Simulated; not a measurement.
# Ionic part of the dielectric constant of SnS2, mode by mode

These are results of DFT PBE, scalar-relativistic, plane waves, PAW, not measurements. Settings: 420 eV plane-wave cutoff, Γ-centred 12×12×2 mesh, fixed occupations. No spin polarisation. Phonons by linear response, acoustic sum rule imposed.

It takes space group P6_3mc (No. 186, hexagonal). Conventional cell: a = 3.702 Å, b = 3.702 Å, c = 13.971 Å, α = 90.00°, β = 90.00°, γ = 120.00°. Around Sn (site symmetry 3m) lie 6 S at 2.60 Å. S (site symmetry 3m) is surrounded by 3 Sn at 2.60 Å. S (site symmetry 3m) is surrounded by 3 Sn at 2.60 Å.

The crystal is built of layers and no dispersion correction was added, so the binding between them is poorly described, and with it their spacing and whatever depends on it. Spin–orbit coupling is left out, which matters for heavy elements.

The primitive cell has V = 165.87 Å³ and ε∞,zz = 3.252. Each polar mode adds Δε = (4.92064×10⁷/V)·S/ν² along z, with S its oscillator strength in e²/amu, ν in cm⁻¹ and V in Å³.

Problem. From these modes, find each Δε and ε0,zz.
```json
{"ν (cm⁻¹)": "334.5", "S_zz (e²/amu)": "0.06046"}
```

Solution.
```json
{"ν (cm⁻¹)": "334.5", "Δε": "0.16"}
```

The sum is 0.160, so ε0,zz = 3.41; the run's tensor has 3.41.

Problem. Where do the longitudinal modes lie for a wave vector along z?

Solution. At 343 cm⁻¹. The Lyddane–Sachs–Teller product Π(ν_LO/ν_TO)² = 1.05 matches ε0/ε∞ = 1.05.

This form isn't the usual stable structure of the compound.

Cost: 1 run of about 4.7 core-minutes, on Intel Xeon 6975P-C (Granite Rapids) (shared hosts).